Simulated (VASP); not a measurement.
# TlCl: equation of state with PBE

TlCl:

```
Tl Cl
1.0
     2.13569   -6.11102    0.00000
     2.13569    6.11102    0.00000
     0.00000    0.00000    4.71707
Tl Cl
2 2
Direct
  0.61315 0.38685 0.25000
  0.38685 0.61315 0.75000
  0.14350 0.85650 0.75000
  0.85650 0.14350 0.25000
```

The cell comes from a database or a generator and needn't be the stable form of this composition.

```json
{
 "Program": "VASP 6.6.1",
 "Task": "equation of state",
 "Functional": "PBE",
 "Potentials or basis": "VASP PAW PBE potentials, release 64 (Tl_d, Cl)",
 "Cutoff": "520 eV",
 "k mesh": "7 × 7 × 6",
 "Occupations": "fermi-dirac, width 0.05 eV",
 "Spin": "no spin polarisation"
}
```

* Equilibrium volume: 32.30 Å³/atom
* Bulk modulus at fixed shape and positions: 19.9 GPa
* Pressure derivative of the bulk modulus: 4.9

Energy against volume, from the lowest point:
| volume (Å³/atom) | energy (meV/atom) |
| --- | --- |
| 28.935 | 26.88 |
| 29.550 | 17.16 |
| 30.166 | 9.85 |
| 30.782 | 4.71 |
| 31.397 | 1.50 |
| 32.013 | 0.00 |
| 32.629 | 0.04 |

All runs of the series together: 17 min on 1 thread of Intel(R) Xeon(R) Platinum 8559C (Emerald Rapids), on a shared host.

Caveat: the cell was scaled at fixed shape and fractional positions, which overstates the stiffness of a crystal with free parameters, most of all of layers and chains. The run has no spin-orbit coupling, so splittings on Tl are missing.
